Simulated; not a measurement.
Structures of NaMgF₃: which is lowest?

Plane-wave DFT with scalar-relativistic PAW potentials, cutoff 420 eV, Γ-centred meshes chosen by cell and gap, Gaussian smearing with energies taken to zero width. Every cell was relaxed (cell and atoms) in a run of its own, within the symmetry of its start. Functional: PBE.

Relaxed structures (starts from databases or built by putting these elements on another compound's sites):
A. Pm-3m, 5 atoms in the computed cell, a = 3.955 Å; sites (symmetry × multiplicity) Na m-3m × 1, Mg m-3m × 1, F 4/mm.m × 3; start: database
B. P4mm, 5 atoms in the computed cell, a = 3.961 Å, c = 3.975 Å; sites (symmetry × multiplicity) Na 4mm × 1, Mg 4mm × 1, F 2mm. × 2 + 4mm × 1; start: built
C. P6_3/mmc, 10 atoms in the computed cell, a = 5.525 Å, c = 5.228 Å; sites (symmetry × multiplicity) Na -6m2 × 2, Mg -3m. × 2, F mm2 × 6; start: built

Q: Rank them by energy. Could pressure change the order?

A:
```tsv
structure	group	E − E(lowest) (meV/atom)	V (Å³/atom)	gap on mesh (eV)
B	P4mm	0.0	12.47	5.92
A	Pm-3m	1.1	12.37	5.92
C	P6_3/mmc	159	13.82	5.54
```

B and A are level within the 2 meV/atom that separate runs leave open. The two lowest differ in volume by under 3 %, too little for a first-order estimate of what pressure does to that pair (other pairs aren't weighed here). Other structures may lie lower than all of these, and vibrations aren't counted.

Cost: 3 timed runs behind this (PBE cell relaxation; inputs of 5 to 10 atoms) took 15 to 33 s of wall time each, on one thread of Arm Neoverse N1 or Arm Neoverse V2. Launch command: `dft run input.yaml --threads 1 --pin off --max-ram 2560MiB --backend cpu --events-out ev --progress --plain --runs-dir out`. The hosts were shared, and the program was a development build.
